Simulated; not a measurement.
Crystal: CuO (Tenorite).

```
Cu O
1.0
     2.34185   -1.71130    0.00000
     2.34185    1.71130    0.00000
    -0.85003    0.00000    5.05787
Cu O
2 2
Direct
  0.50000 0.00000 0.50000
  0.00000 0.50000 0.00000
  0.41840 0.58160 0.75000
  0.58160 0.41840 0.25000
```

Base run:

| Property | Result |
| --- | --- |
| Program | unnamed code |
| Functional | LDA |
| Potentials or basis | all-electron LAPW, scalar-relativistic |
| Cutoff | 406 eV (chosen from the basis error) |
| Basis error allowed | 0.002 eV/atom |
| k mesh | 10 × 10 × 5 |
| Occupations | fermi-dirac, width 0.05 eV |
| Spin | no spin polarisation |

Its results: pressure -9.5 GPa; largest force 0.464 eV/Å.

Question: The run is repeated on the same cell with these changes: functional from LDA to r2SCAN. What comes out?

Answer: Pressure -1.4 GPa; largest force 0.282 eV/Å.

Caveats: the run has no spin polarisation.

Wall time of the runs with 4 atoms in the input: LDA band structure, 39 s; r2SCAN band structure, 46 s. They ran on 2 threads of AMD EPYC 7R13 (Zen 3). This isn't a like-for-like benchmark. The hosts were shared, so the times are rough. The program was a development build.
